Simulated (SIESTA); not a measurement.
# CsBr: equation of state with PBEsol

Crystal: CsBr.

```xyz
2
Lattice="4.3256 0.0000 0.0000 0.0000 4.3256 0.0000 0.0000 0.0000 4.3256" Properties=species:S:1:pos:R:3 pbc="T T T"
Cs    0.0000    0.0000    0.0000
Br    2.1628    2.1628    2.1628
```

The cell comes from a database or a generator and needn't be the stable form of this composition.

```json
{
  "Program": "SIESTA 5.4.2",
  "Task": "equation of state",
  "Functional": "PBEsol",
  "Potentials or basis": "PseudoDojo 0.4 standard (PBEsol files)",
  "Basis": "DZP (energy shift 0.003 Ry; two zetas on semicore shells; d shell added on Cs)",
  "Grid cutoff": "500 Ry",
  "Energy shift": "0.003 Ry",
  "k mesh": "6 × 6 × 6",
  "Occupations": "fermi-dirac, width 0.05 eV",
  "Spin": "no spin polarisation"
}
```

```
Equilibrium volume : 37.58 Å³/atom (rough: see the caveat)
Bulk modulus       : 17.1 GPa (rough)
```

Energy against volume, from the lowest point:
```
volume (Å³/atom)  energy (meV/atom)
          38.040               0.00
          38.850               1.85
          39.659               5.21
          40.468               9.91
          41.278              15.74
          42.087              22.59
          42.896              30.33
```

All runs of the series together: 3.2 min on 1 thread of Intel(R) Xeon(R) Platinum 8375C CPU @ 2.90GHz (Ice Lake), on a shared host.

Caveat: the minimum lies near or beyond the end of the volumes run; the basis of atomic orbitals isn't converged, which shifts pressures, moduli and gaps. Spin-orbit coupling is left out, which matters for the levels of Cs.
